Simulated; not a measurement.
# Th2NiC2 (I4/mmm): a single-point run

Wanted: a converged single-point run for Th2NiC2 (I4/mmm), and a check of what comes out. The structure is shown as the input types it.

Method: DFT PBE, scalar-relativistic, plane waves, PAW, computed with an electronic-structure code.

12 further runs of the same task are left out: 4 that didn't finish, 8 set aside as unsound or not needed.

## 1. The run

input.yaml reads:

```yaml
crystal:
  lattice:
    - [-1.885859085414, 1.885859085414, 6.149741238851]
    - [1.885859085414, -1.885859085414, 6.149741238851]
    - [1.885859085414, 1.885859085414, -6.149741238851]
  atoms:
    - { symbol: c, position: [0.1559352464383, 0.1559352464383, -2.492014056543e-35] }
    - { symbol: C, position: [0.8440647535617, 0.8440647535617, -1.654493523822e-35] }
    - { symbol: Ni, position: [3.377113582074e-37, 5.36371193449e-36, 5.823778445534e-36], spin: 0.8 }
    - { symbol: Th, position: [0.3539910684853, 0.3539910684853, 7.167310173892e-36] }
    - { symbol: Th, position: [0.6460089315147, 0.6460089315147, -4.225016302354e-35] }
basis:
  ecutwfc: 420
  ecutrho_ratio: 4
kpoints:
  mp_grid: { grid: [8, 8, 8] }
hamiltonian:
  xc: pbe
scf:
  occupations: { method: gaussian, width: 0.05 }
  max_iter: 60
output:
  forces: true
  stress: true
magnetization:
  spin_polarized: true
```

Command:

```sh
dft run input.yaml --threads 8 --pin off --max-ram 12288MiB --backend cpu --events-out ev --progress --plain --runs-dir out
```

Standard output:

```text
Error: YAML parse error: error: line 7 column 17: `c` is not an element symbol (H … Og, case-exact)
 --> <input>:7:17
  |
5 |     - [1.885859085414, 1.885859085414, -6.149741238851]
6 |   atoms:
7 |     - { symbol: c, position: [0.1559352464383, 0.1559352464383, -2.492014056543e-…
  |                 ^ `c` is not an element symbol (H … Og, case-exact)
8 |     - { symbol: C, position: [0.8440647535617, 0.8440647535617, -1.654493523822e-…
9 |     - { symbol: Ni, position: [3.377113582074e-37, 5.36371193449e-36, 5.823778445…
  |
```

Run time: 0.02 s. Hardware: 8 threads of Arm Neoverse V1, shared host; peak memory 0.02 GiB.

## 2. Reading the log

Nothing was computed: the input was turned down at the start. Its message: «line 7 column 17: `c` is not an element symbol (H … Og, case-exact)»

The element symbol can't be resolved, so no basis or potential can be found for that atom.

What to do: mend the symbol.

## 3. Results

| quantity | value |
| --- | --- |
| ending | refused |
| cause | no such element symbol |

In words: No usable result came of this input.
